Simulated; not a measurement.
## RbScS₂: distorted cells

Computed with an electronic-structure code, DFT PBEsol, scalar-relativistic, plane waves, PAW.

Cutoff 420 eV; k points 9×9×9 on the computed 4-atom cell (Γ-centred); Gaussian smearing, width 0.02 eV; no spin polarisation.

Reference cell:

```
Rb Sc S
1.0
     1.91495    1.10560    7.55200
    -1.91495    1.10560    7.55200
     0.00000   -2.21119    7.55200
Rb Sc S
1 1 2
Direct
  0.00000 0.00000 0.00000
  0.50000 0.50000 0.50000
  0.22811 0.22811 0.22811
  0.77189 0.77189 0.77189
```

Each variant moves atoms of this cell by the vectors given, if any (Å), and then applies a symmetric strain (tensor components, Cartesian axes). The reference cell isn't relaxed at this level. Energies are per atom at zero smearing, counted from the lowest variant. Pressure is positive in compression.

1. strain (xx yy zz yz xz xy, %) 5.40 5.40 -0.60 0.00 0.00 0.00; moves: S3 (0.000, 0.000, -0.141); S4 (0.000, 0.000, 0.141)
2. no strain; moves: S4 (0.000, 0.000, 0.045)
3. strain (xx yy zz yz xz xy, %) -0.63 -0.63 -6.63 0.00 0.00 0.00; moves: S3 (0.000, 0.000, -0.354); S4 (0.000, 0.000, 0.354)
4. strain (xx yy zz yz xz xy, %) 1.65 6.33 2.02 1.71 2.63 1.61; moves: Rb1 (0.236, -0.036, -0.059); Sc2 (-0.106, 0.084, -0.125); S3 (-0.084, -0.189, 0.284); S4 (-0.045, 0.141, -0.101)
5. strain (xx yy zz yz xz xy, %) 3.30 4.44 2.57 -0.27 -0.46 -0.98; moves: Rb1 (0.014, -0.025, 0.000); Sc2 (0.009, -0.015, 0.000); S3 (-0.035, 0.006, 0.000); S4 (0.012, 0.033, 0.000)
6. no strain; moves: S4 (0.000, 0.000, 0.375)
7. strain (xx yy zz yz xz xy, %) 1.11 0.48 1.36 -0.95 -2.00 0.68; moves: Rb1 (-0.018, -0.200, -0.206); Sc2 (-0.103, -0.201, 0.151); S3 (0.041, 0.164, 0.006); S4 (0.080, 0.237, 0.049)
8. strain (xx yy zz yz xz xy, %) -4.78 -4.78 1.23 0.00 0.00 0.00; moves: S3 (0.000, 0.000, 0.042); S4 (0.000, 0.000, -0.042)

```json
{"result": "A", "ΔE (meV/atom)": "27.7", "P (GPa)": "3.38", "largest force (eV/Å)": "0.13", "gap on mesh (eV)": "1.25"}
{"result": "B", "ΔE (meV/atom)": "239.8", "P (GPa)": "-5.55", "largest force (eV/Å)": "2.70", "gap on mesh (eV)": "1.33"}
{"result": "C", "ΔE (meV/atom)": "60.0", "P (GPa)": "-5.59", "largest force (eV/Å)": "0.50", "gap on mesh (eV)": "1.76"}
{"result": "D", "ΔE (meV/atom)": "115.5", "P (GPa)": "3.32", "largest force (eV/Å)": "2.52", "gap on mesh (eV)": "1.90"}
{"result": "E", "ΔE (meV/atom)": "69.1", "P (GPa)": "-3.68", "largest force (eV/Å)": "0.60", "gap on mesh (eV)": "2.04"}
{"result": "F", "ΔE (meV/atom)": "387.0", "P (GPa)": "14.00", "largest force (eV/Å)": "3.99", "gap on mesh (eV)": "1.90"}
{"result": "G", "ΔE (meV/atom)": "0.0", "P (GPa)": "-0.78", "largest force (eV/Å)": "0.24", "gap on mesh (eV)": "1.70"}
{"result": "H", "ΔE (meV/atom)": "198.8", "P (GPa)": "2.29", "largest force (eV/Å)": "3.12", "gap on mesh (eV)": "1.91"}
```

Task: Which variant gave which result?

Result: A is 8, B is 4, C is 5, D is 6, E is 1, F is 3, G is 2, H is 7.

An odd mesh misses points on the zone edge, so a gap read on it can be too wide.

Time and hardware: 8 timed runs behind this (PBEsol single point; inputs of 4 atoms) needed 3.2 to 32 s of wall time each (median 7.2 s), on one thread (processor not recorded). Launch command: `dft run input.yaml --threads 1 --pin off --max-ram 1331MiB --backend cpu --events-out ev --progress --plain --runs-dir out`. The program was a development build.
